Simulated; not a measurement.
MoPt2 under pressure: fit and missing row

MoPt2, Immm, a = 2.745 Å, b = 3.933 Å, c = 8.263 Å. The structure is a COD entry; whether it is the stable form wasn't checked. The program: PBEsol, PAW, 420 eV, Γ-centred 18×18×18 mesh on 3 atoms, Gaussian smearing 0.10 eV; no spin polarisation. Cell and atoms are relaxed at each pressure, and no other structure is tried, so the rows at high pressure may lie past a change of phase.

| V (Å³/atom) | P (GPa) |
| --- | --- |
| 12.333 | 89.98 |
| 13.165 | 49.99 |
| 13.875 | 24.98 |
| ? | 12.01 |
| 14.678 | 4.01 |
| 14.821 | 0.95 |
| 14.867 | 0.00 |
| 14.918 | -1.05 |

Take V0 = 14.867 Å³/atom, fit the third-order Birch–Murnaghan form to the other rows, and predict the missing volume.

With the Eulerian strain f = ½[(V0/V)^(2/3) − 1] and y = P/[3f(1 + 2f)^(5/2)], the form is the line y = B0 + 1.5 B0 (B0′ − 4) f. Rows (f, y): 0.06633, 331.2; 0.04222, 322.3; 0.02356, 315.0; 0.00428, 305.7; 0.00103, 305.9; -0.00114, 308.8. Means f = 0.02271, y = 314.82; Σ(Δf)² = 0.003663, ΣΔfΔy = 1.366; the slope is their ratio. y = 306.3 + 372.9 f GPa, so B0 = 306.3 GPa and B0′ = 4 + 2 × (372.9)/(3 × 306.3) = 4.81. P = 12.01 GPa is met at f = 0.01213 (y = 310.82), so V = V0 (1 + 2f)^(−3/2) = 14.342 Å³/atom. The run gave 14.340 Å³/atom, so the fit is 0.002 Å³/atom too high, a small miss on the scale of the series.

The mesh isn't the same in all rows (18×18×18, 20×20×20). Spin–orbit coupling is left out, which can shift energies with elements as heavy as these.

Run times: 8 of the runs behind this (inputs of 3 atoms) took 80 s to 3.5 min of wall time each (median 2.4 min), on 1 to 2 threads of Intel Xeon 6975P-C (Granite Rapids) or Intel Xeon Platinum 8488C (Sapphire Rapids). Among them: PBEsol cell relaxation, 80 s on 2 threads. The hosts were shared with other jobs. The program was a development build.
